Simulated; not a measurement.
# MgF2: stress in a strained cell

MgF2 is deformed so: equal xx and yy strain of +1 %. What stress and forces result, by LAPW, PAW and all-electron datasets made for the crystal?

Method: DFT LDA, scalar-relativistic.

**1. The structure to begin with**

Symmetry: P4_2/mnm, No. 136, tetragonal system. The conventional cell has a = 4.621 Å, b = 4.621 Å, c = 3.016 Å, α = 90.00°, β = 90.00°, γ = 90.00°. Around Mg (site symmetry mmm) lie 6 F at 1.98 Å. Around F (site symmetry m2m) lie 3 Mg at 1.98 Å.

Coordinates:

```cif
data_structure
_symmetry_space_group_name_H-M 'P4_2/mnm'
_symmetry_Int_Tables_number 136
_cell_length_a 4.6213
_cell_length_b 4.6213
_cell_length_c 3.0159
_cell_angle_alpha 90.000
_cell_angle_beta 90.000
_cell_angle_gamma 90.000
_cell_volume 64.41
loop_
_atom_site_label
_atom_site_type_symbol
_atom_site_symmetry_multiplicity
_atom_site_Wyckoff_symbol
_atom_site_fract_x
_atom_site_fract_y
_atom_site_fract_z
_atom_site_occupancy
Mg1 Mg 2 a 0.00000 0.00000 0.00000 1
F1 F 4 f 0.30280 0.30280 0.00000 1
```

The file gives the conventional cell by its symmetry; the runs use the cell typed in the input.

Atoms are numbered in the order of the input: Mg1, Mg2, F3, F4, F5, F6.

**2. After the deformation**

Space group P4_2/mnm before, P4_2/mnm after.

**3. Full-potential LAPW**

Contents of input.yaml:

```yaml
crystal:
  lattice:
    - [4.667513, 0.0, 0.0]
    - [0.0, 4.667513, 0.0]
    - [0.0, 0.0, 3.0159]
  atoms:
    - { symbol: Mg, position: [0.0, 0.0, 0.0] }
    - { symbol: Mg, position: [0.5, 0.5, 0.5] }
    - { symbol: F, position: [0.3028, 0.3028, 0.0] }
    - { symbol: F, position: [0.1972, 0.8028, 0.5] }
    - { symbol: F, position: [0.6972, 0.6972, 0.0] }
    - { symbol: F, position: [0.8028, 0.1972, 0.5] }
kpoints:
  mp_grid: { grid: [5, 5, 7] }
  band_path:
    path:
      - [0.0, 0.0, 0.0]
      - [0.0, 0.5, 0.0]
      - [0.5, 0.5, 0.0]
      - [0.0, 0.0, 0.0]
      - [0.0, 0.0, 0.5]
      - [0.0, 0.5, 0.5]
      - [0.5, 0.5, 0.5]
      - [0.0, 0.0, 0.5]
      - [0.0, 0.5, 0.0]
    npoints: 5
scf:
  occupations: { method: fermi_dirac, width: 0.02 }
hamiltonian:
  xc: lda
  pseudopotentials: { kind: all_electron, lapw: { basis_error: 0.001 } }
output:
  forces: true
  stress: true
  eigenvalues: true
```

On the command line:

```bash
dft run input.yaml --threads 2 --pin off --max-ram 8192MiB --backend cpu --events-out ev --progress --plain --runs-dir out
```

Log, cut to the lines that bear on the results:

```text
LAPW: plane waves up to 9.756 Å⁻¹, error target 1.0e-3 eV per atom; small_component_spin mean_spin; F in spheres of 0.984 Å, 7 of its electrons in bands, Dirac shells []; Mg in spheres of 1.008 Å, 10 of its electrons in bands, Dirac shells []
[...]
Pseudopotentials: kind: all_electron
Pseudopotential: Mg, LAPW, valence charge 10, Koelling and Harmon's equation, gaussian nucleus
Pseudopotential: F, LAPW, valence charge 7, Koelling and Harmon's equation, gaussian nucleus
Functional definition: SPW92
[...]
Crystal: 6 atoms, lattice volume = 65.703 Å³
Basis set: ecut = 362.6167708636954 eV, 1049 PW (Γ), exchange–correlation at level 2
Bands: 30, of which v1, the nominal top of the filled ones, is band 24 counted from 1 (23 counted from 0)
Symmetry: 16 space group operations
Space group: P42/mnm (ITA 136), of the structure as read, at distance tolerance 4.0e-5 Å
k-points: 24 of 175
[...]
SCF iter   1: F=—  HF=-21688.277600 eV  |F-HF|=—  |Δ(HF+E_count)|=         —  Δρ=6.77e-2  dr2=2.92e0  ethr=6.08e-3  ⟨swp⟩=2.0  Hψ=4706  notcnv=0
[...]
SCF iter   8: F=-21685.794611 eV  HF=-21685.794611 eV  |F-HF|=1.20e-10  |Δ(HF+E_count)|=   3.23e-8  Δρ=1.97e-6  dr2=4.25e-9  ethr=2.30e-10  ⟨swp⟩=2.0  Hψ=2016  notcnv=0
[...]
NSCF: frozen V_eff on 41 k-points
SCF converged after 8 iterations
Free energy (F): -21685.794611 eV
[...]
E sigma→0 (E₀):  -21685.794611 eV
Fermi energy:    5.175725 eV
[...]
--- Forces (eV/Å), atoms counted from 1 ---
  atom   1  Mg     0.00000000    -0.00000000     0.00000000
  atom   2  Mg     0.00000000     0.00000000     0.00000000
  atom   3  F      0.03854597     0.03854597     0.00000000
  atom   4  F     -0.03854597     0.03854597     0.00000000
  atom   5  F     -0.03854597    -0.03854597     0.00000000
  atom   6  F      0.03854597    -0.03854597     0.00000000
[...]
--- Stress (GPa, compression-positive) ---
       -5.496112       0.000000       0.000000
        0.000000      -5.496112       0.000000
        0.000000       0.000000      -3.326339
  P = ⅓ Tr σ = -4.7729 GPa (-47.729 kbar)
--- Band table (eV; the first three rows and the last of 24) ---
[...]
```

It took 11 s on 2 threads of Intel Xeon Platinum 8488C (Sapphire Rapids), shared host; peak memory 0.44 GiB.

In short: pressure -4.77 GPa; gap 6.76 eV, direct at Γ; largest force 0.055 eV/Å.

**4. PAW with frozen cores**

Contents of input.yaml:

```yaml
crystal:
  lattice:
    - [4.667513, 0.0, 0.0]
    - [0.0, 4.667513, 0.0]
    - [0.0, 0.0, 3.0159]
  atoms:
    - { symbol: Mg, position: [0.0, 0.0, 0.0] }
    - { symbol: Mg, position: [0.5, 0.5, 0.5] }
    - { symbol: F, position: [0.3028, 0.3028, 0.0] }
    - { symbol: F, position: [0.1972, 0.8028, 0.5] }
    - { symbol: F, position: [0.6972, 0.6972, 0.0] }
    - { symbol: F, position: [0.8028, 0.1972, 0.5] }
kpoints:
  mp_grid: { grid: [5, 5, 7] }
scf:
  occupations: { method: fermi_dirac, width: 0.02 }
hamiltonian:
  xc: lda
  pseudopotentials: { kind: paw }
output:
  forces: true
  stress: true
  eigenvalues: true
  efg: { contact_densities: true }
```

On the command line:

```bash
dft run input.yaml --threads 2 --pin off --max-ram 8192MiB --backend cpu --events-out ev --progress --plain --runs-dir out
```

Log:

```text
Engine: dft
Pseudopotentials: kind: paw
Pseudopotential: Mg, paw, valence charge 10, recommended cutoff 420 eV (normal)
Pseudopotential: F, paw, valence charge 7, recommended cutoff 420 eV (normal)
Functional definition: SPW92
  exchange = slater_x
  correlation = pw_c
Crystal: 6 atoms, lattice volume = 65.703 Å³
Basis set: ecut = 420 eV, 1259 PW (Γ)
Bands: 30, of which v1, the nominal top of the filled ones, is band 24 counted from 1 (23 counted from 0)
Symmetry: 16 space group operations
Space group: P42/mnm (ITA 136), of the structure as read, at distance tolerance 4.0e-5 Å
k-points: 24 of 175
Non-local potential: Mg, projectors of the file, l = 0: 3, l = 1: 2, l = 2: 1
Non-local potential: F, projectors of the file, l = 0: 2, l = 1: 2, l = 2: 1
PAW form: soft (Blöchl's): semilocal exchange-correlation on the pseudo side does not see the compensation charge
PAW frozen core: Mg, regenerated for the run's functional, and the local potential with it (the file was generated under x = pbe(κ = 0.804, μ = 0.2195149727645171), c = pbe(β = 0.06672455060314922))
PAW frozen core: F, regenerated for the run's functional, and the local potential with it (the file was generated under x = pbe(κ = 0.804, μ = 0.2195149727645171), c = pbe(β = 0.06672455060314922))
PAW one-centre angular grid: Mg, 110 points (default); XC on 64 Gauss nodes
PAW one-centre angular grid: F, 110 points (default); XC on 64 Gauss nodes
Initial density: superposition of atomic densities (neutral atoms: chi_scale 0, normalization atom), corrected by the library's trained network
Initial wavefunctions: pseudopotential atomic-orbital guess
Functional: x = slater, c = lda
SCF iter   1: F=—  HF=-6988.698809 eV  |F-HF|=—  |Δ(HF+E_count)|=         —  Δρ=2.14e-2  dr2=2.05e-1  ethr=1.77e-3  ⟨swp⟩=6.0  Hψ=3316  notcnv=0
preconditioner: auto → Resta (q_TF=auto, 2.589 Å⁻¹)  ε∞=2.9  [insulator: Δε(μ)=6.515 eV  Ē_g=19.043 eV  σ=0.020 eV  W_gap=1.00  n_scr=18 (ndim 8)  ℏωp=25.9 eV  f_vac=0.093  D(μ)=0.00/eV (n_scr^D=0)  ε∞_Penn≈2.9]
SCF iter   2: F=—  HF=-6988.629526 eV  |F-HF|=—  |Δ(HF+E_count)|=   6.93e-2  Δρ=5.05e-3  dr2=4.70e-3  ethr=4.28e-4  ⟨swp⟩=2.1  Hψ=1315  notcnv=0  defer=40
SCF iter   3: F=—  HF=-6988.627361 eV  |F-HF|=—  |Δ(HF+E_count)|=   2.17e-3  Δρ=2.03e-3  dr2=1.48e-3  ethr=9.79e-6  ⟨swp⟩=2.1  Hψ=1320  notcnv=0  defer=16
automatic band count: iteration 3 solves 29 bands in place of 30: the levels show a gap, and the empty bands left out lie too high to hold charge; the band table lists the bands solved (type scf.n_extra_bands for more)
SCF iter   4: F=—  HF=-6988.626864 eV  |F-HF|=—  |Δ(HF+E_count)|=   4.97e-4  Δρ=3.95e-4  dr2=5.30e-5  ethr=3.09e-6  ⟨swp⟩=2.0  Hψ=1233  notcnv=0  defer=16
SCF iter   5: F=—  HF=-6988.626860 eV  |F-HF|=—  |Δ(HF+E_count)|=   3.98e-6  Δρ=5.09e-5  dr2=7.55e-7  ethr=1.10e-7  ⟨swp⟩=2.0  Hψ=1060  notcnv=0  defer=16
SCF iter   6: F=-6988.626860 eV  HF=-6988.626860 eV  |F-HF|=1.19e-9  |Δ(HF+E_count)|=   3.62e-7  Δρ=3.53e-6  dr2=7.07e-9  ethr=2.08e-10  ⟨swp⟩=7.7  Hψ=2873  notcnv=0
SCF 1 converged in 6 iterations: F = -6988.626860 eV  dr2 = 7.07e-9
SCF converged after 6 iterations
Free energy (F): -6988.626860 eV
Harris-Foulkes:  -6988.626860 eV  (|F-HF|=1.19e-9)
Internal energy: -6988.626860 eV  (E = F + TS)
E sigma→0 (E₀):  -6988.626860 eV
Fermi energy:    5.343467 eV
--- Per-component energies (eV) ---
  E_band       = -834.016462
  E_kinetic    = 979.852356
  E_local      = -5322.817513  (includes V_loc(G=0)·N_el)
  E_nonlocal   = 494.620427
  E_hartree    = 1911.022150
  E_xc         = -372.043139
  E_vxc        = -482.029361  (∫ρ·V_xc dr)
  E_paw        = -1293.259240  (= ΣΔE_a)
  E_vpaw       = -325.691446  (= ΣTr[D̂ρ^β])
  E_aug_tail   = 0.008143  (compensation charges beyond the density's cutoff)
  E_ewald      = -3386.764009
  E_core_change = 0.753966  (= ΣΔE_core)
  E_smearing   = -0.000000  (= −TS)
  E_closure    = 0.000000  (closes the sum)
  Σ components = -6988.626860   (vs F -6988.626860, Δ=0.00e0)
--- Forces (eV/Å), atoms counted from 1 ---
  atom   1  Mg     0.00000000    -0.00000000     0.00000000
  atom   2  Mg     0.00000000     0.00000000     0.00000000
  atom   3  F      0.04010190     0.04010190     0.00000000
  atom   4  F     -0.04010190     0.04010190     0.00000000
  atom   5  F     -0.04010190    -0.04010190     0.00000000
  atom   6  F      0.04010190    -0.04010190     0.00000000
  max |Σ_I F_I| component: 1.39e-17 eV/Å
--- Stress (GPa, compression-positive) ---
       -5.621702       0.000000       0.000000
        0.000000      -5.621702       0.000000
        0.000000       0.000000      -3.485317
  P = ⅓ Tr σ = -4.9096 GPa (-49.096 kbar)
--- PAW observables at the nuclei: V_zz in 10²¹ V/m², potentials from the cell's mean, atoms counted from 1 ---
  atom   1  Mg V_zz =    -0.421624   η = 0.9716   by run symmetry: allowed
            electrostatic potential = -1099.590286 V   contact ρ = 7712.465476 e/Å³
  atom   2  Mg V_zz =    -0.421624   η = 0.9716   by run symmetry: allowed
            electrostatic potential = -1099.590286 V   contact ρ = 7712.465476 e/Å³
  atom   3  F  V_zz =    -5.064548   η = 0.4331   by run symmetry: allowed
            electrostatic potential = -735.404956 V   contact ρ = 3083.222590 e/Å³
  atom   4  F  V_zz =    -5.064548   η = 0.4331   by run symmetry: allowed
            electrostatic potential = -735.404956 V   contact ρ = 3083.222590 e/Å³
  atom   5  F  V_zz =    -5.064548   η = 0.4331   by run symmetry: allowed
            electrostatic potential = -735.404956 V   contact ρ = 3083.222590 e/Å³
  atom   6  F  V_zz =    -5.064548   η = 0.4331   by run symmetry: allowed
            electrostatic potential = -735.404956 V   contact ρ = 3083.222590 e/Å³
--- Band table (eV; the first three rows and the last of 24) ---
  k-point 0: bands = ["-68.0300", "-68.0290", "-35.4840", "-35.4840", "-35.4628", "-35.4628", "-35.4617", "-35.4583", "-18.4175", "-17.5649", "-17.5649", "-17.4882", "-2.2204", "-0.6116", "-0.2217", "-0.2217", "0.0580", "0.1194", "0.7550", "0.7550", "1.2433", "1.6111", "1.6111", "1.9574", "8.7286", "13.8265", "13.8265", "15.4027", "15.8996"]
  k-point 1: bands = ["-68.0294", "-68.0286", "-35.4815", "-35.4815", "-35.4713", "-35.4683", "-35.4625", "-35.4625", "-18.3358", "-17.5509", "-17.5509", "-17.4929", "-2.0843", "-0.4676", "-0.1548", "-0.1548", "-0.0995", "-0.0126", "0.5567", "0.5567", "0.8428", "1.5442", "1.5442", "1.8607", "9.3416", "14.2872", "14.2872", "15.6635", "15.9407"]
  k-point 2: bands = ["-68.0280", "-68.0275", "-35.4926", "-35.4906", "-35.4754", "-35.4754", "-35.4622", "-35.4622", "-18.1231", "-17.5308", "-17.5190", "-17.5190", "-1.7248", "-0.5144", "-0.2934", "-0.0924", "-0.0924", "-0.0675", "0.0975", "0.2689", "0.2689", "1.3574", "1.3574", "1.5656", "10.8037", "15.3672", "15.3672", "15.5935", "16.1093"]
  k-point 23: bands = ["-68.0268", "-68.0268", "-35.5094", "-35.5091", "-35.4696", "-35.4693", "-35.4631", "-35.4629", "-17.7213", "-17.6952", "-17.5384", "-17.5324", "-1.7870", "-1.7305", "-1.0321", "-1.0246", "0.0972", "0.4047", "0.4769", "0.7090", "1.2377", "1.2972", "1.3961", "1.4365", "14.0090", "14.7392", "14.8205", "15.2135", "16.3814"]
```

Wall time 1.2 s (2 threads of Intel Xeon Platinum 8488C (Sapphire Rapids), shared host); peak memory 0.39 GiB.

Result: pressure -4.91 GPa; gap on the k mesh 6.77 eV (an odd mesh misses the zone boundary); largest force 0.057 eV/Å; Vzz Mg1 -0.42 (η = 0.97), F3 -5.06 (η = 0.43) (10²¹ V/m²).

[end of part 1 of 2]
